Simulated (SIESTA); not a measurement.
## ZnGeAs2 under changes of volume

One of the cells (22.404 Å³/atom); the others are scaled copies at fixed shape and fractional positions:

```
As Ge Zn
1.0
    -2.83500    2.83500    5.57500
     2.83500   -2.83500    5.57500
     2.83500    2.83500   -5.57500
As Ge Zn
4 2 2
Direct
  0.13900 0.62500 0.01400
  0.87500 0.86100 0.48600
  0.61100 0.12500 0.98600
  0.37500 0.38900 0.51400
  0.25000 0.75000 0.50000
  0.50000 0.50000 0.00000
  0.75000 0.25000 0.50000
  0.00000 0.00000 0.00000
```

```yaml
Program: SIESTA 5.4.2
Functional: PBEsol
Potentials_or_basis: PseudoDojo 0.4 standard (PBEsol files)
Basis: DZP (energy shift 0.003 Ry; two zetas on semicore shells)
Grid_cutoff: 800 Ry
Energy_shift: 0.003 Ry
k_mesh: 5 × 5 × 5
Occupations: fermi-dirac, width 0.05 eV
Spin: no spin polarisation
```

```tsv
volume (Å³/atom)	energy over the lowest point (meV/atom)	pressure (GPa)	gap on the mesh (eV)	largest force (eV/Å)
21.060	32.61	6.8	0.83	1.208
21.508	17.78	4.7	0.66	1.156
21.956	?	?	?	?
22.404	1.54	1.3	0.34	1.031
22.852	0.00	-0.2	0.20	0.982
23.300	2.49	-1.5	0.07	0.946
23.748	8.38	-2.6	none	0.902
```

What does the run at 21.956 Å³/atom give?

Energy over the lowest point 7.34 meV/atom; pressure 2.9 GPa; gap on the mesh 0.50 eV; largest force 1.097 eV/Å.

Worked out: A Birch-Murnaghan fit of order 3 (a polynomial in V^(-2/3)) to the other rows has its minimum at 22.81 Å³/atom with B0 = V·E''(V) = 72 GPa (rough, since the energies scatter) at fixed shape and positions, which overstates the stiffness. It gives 7.44 meV/atom at 21.956 Å³/atom, against the run's 7.34, and -dE/dV = 2.9 GPa, against 2.9.

Energies are extrapolated to zero smearing.

Caveats: short orbitals over semicore shells can move pressures by several GPa; the valence orbitals were made in a potential fitted to the semicore shell under them, which widens gaps by tenths of an eV or more; the basis of atomic orbitals isn't converged, which shifts pressures, moduli and gaps; an odd mesh through Γ misses points on the zone boundary, where band edges often lie (some runs); forces of over 1 eV/Å show positions far from the minimum, so gaps and moduli don't describe the material at rest (some runs). Spin-orbit coupling on As, Ge is left out.

A gap of «none» marks a metal or a gap under the smearing width.

Cost: 7 timed runs behind this (PBEsol single point; inputs of 8 atoms) took 2.8 to 3.3 min of wall time each (median 3 min), on one thread of Arm Neoverse V1. Launch command of the longest: `siesta < ZnGeAs2.fdf > ZnGeAs2.out 2>&1`. The hosts were shared with other jobs, which can slow a run.
